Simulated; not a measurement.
The calculation used DFT PBE, scalar-relativistic, plane waves, PAW. All cells share a 420 eV cutoff and Γ-centred k meshes spaced at most about 0.3 Å⁻¹ (about 0.25 or finer for metals, 2π included). No spin polarisation.

Each guess is relaxed in cell and atoms at zero pressure, on a coarse mesh first where it starts far from rest and then on a converged one. The steps can't lower the symmetry of the start, but it can rise. Energies are static (0 K, no zero-point motion).

This guess for LaBi isn't its lowest structure:

```
La Bi
1.0
     3.85476    0.00000    0.00000
    -1.92738    3.33832    0.00000
     0.00000    0.00000    6.03388
La Bi
1 1
Direct
  0.33333 0.66667 0.50000
  0.00000 0.00000 0.00000
```

Problem. What does it relax into?

Solution. P-6m2 at 38.8 Å³/atom → P-6m2 (tungsten carbide type) at 37.9 Å³/atom. Conventional cell: a = 4.568 Å, c = 4.198 Å. La is surrounded by 6 Bi at 3.37 Å and 2 La at 4.20 Å; Bi is surrounded by 6 La at 3.37 Å.

```cif
data_structure
_symmetry_space_group_name_H-M 'P-6m2'
_symmetry_Int_Tables_number 187
_cell_length_a 4.5682
_cell_length_b 4.5682
_cell_length_c 4.1979
_cell_angle_alpha 90.000
_cell_angle_beta 90.000
_cell_angle_gamma 120.000
_cell_volume 75.87
loop_
_atom_site_label
_atom_site_type_symbol
_atom_site_symmetry_multiplicity
_atom_site_Wyckoff_symbol
_atom_site_fract_x
_atom_site_fract_y
_atom_site_fract_z
_atom_site_occupancy
La1 La 1 b 0.00000 0.00000 0.50000 1
Bi1 Bi 1 e 0.66667 0.33333 0.00000 1
```

Problem. Compare it with the lowest LaBi structure at this level.

Solution. It lies 208 meV/atom above the lowest of the 3 forms computed, a structure that the Crystallography Open Database (COD) lists, of the rock salt type. Space group Fm-3m (No. 225), cubic, a = 6.660 Å. Around La lie 6 Bi at 3.33 Å; around Bi lie 6 La at 3.33 Å. That form has 36.9 Å³/atom and no gap on its mesh, nor has the guess's end. Counting all near atoms (those within 1.25 times the shortest distance at each site; a plus sign parts nearer from farther groups), the guess's end has La 6+2, Bi 6+2 and the lowest form has La 6, Bi 6.

Spin–orbit coupling, which can matter for Bi, is left out. Some types were kept out of the candidates beforehand, so the set may lack a known form.
